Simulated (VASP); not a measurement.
Runs of VASP 6.6.1 on Ba. The structure is cubic, space group Im-3m (No. 229). Conventional cell: a = 4.887 Å, b = 4.887 Å, c = 4.887 Å, α = 90.00°, β = 90.00°, γ = 90.00°. Ba (site symmetry m-3m) is surrounded by 8 Ba at 4.23 Å. 

| level | potentials or basis | gap on the mesh (eV) | pressure (GPa) | relaxed volume (Å³/atom) |
| --- | --- | --- | --- | --- |
| PBEsol | VASP PAW PBE potentials, release 64 (Ba_sv) | none | 0.0 | - |
| r2SCAN | VASP PAW PBE potentials, release 64 (Ba_sv) | none | 0.0 | 65.51 |
| PBE | VASP PAW PBE potentials, release 64 (Ba_sv) | none | 0.0 | (a) |
| PBE+D3(BJ) | VASP PAW PBE potentials, release 64 (Ba_sv) | none | 0.0 | - |
| LDA | VASP PAW LDA potentials, release 64 (Ba_sv) | none | 0.0 | - |

Alike in all rows: task relaxation of cell and atoms; no spin polarisation; cell relaxed; k mesh 12 × 12 × 12; cutoff (eV) 600; smearing methfessel-paxton 0.1 eV.

Q: Fill in the values left out.

A: (a) 63.76.

Caveats: the relaxation stopped at its first step, so nothing moved (some runs); the PAW data sets were made with another functional, which shifts forces and pressure a little (some runs); pairwise dispersion overbinds metals, which lowers pressure and volume (some runs).

A k mesh can miss the band edges, and the runs leave out spin-orbit coupling on Ba.

A gap of «none» marks a metal or a gap under the smearing width.

Wall times: PBE+D3(BJ) cell relaxation, 31 s; PBEsol cell relaxation, 32 s; LDA cell relaxation, 34 s; PBE cell relaxation, 37 s; r2SCAN cell relaxation, 4 min. They ran on one MPI rank of various Intel Xeon processors. Launch command: `mpirun -np 1 vasp_std > vasp.out`. This isn't a like-for-like benchmark. The hosts were shared, so the times are rough.
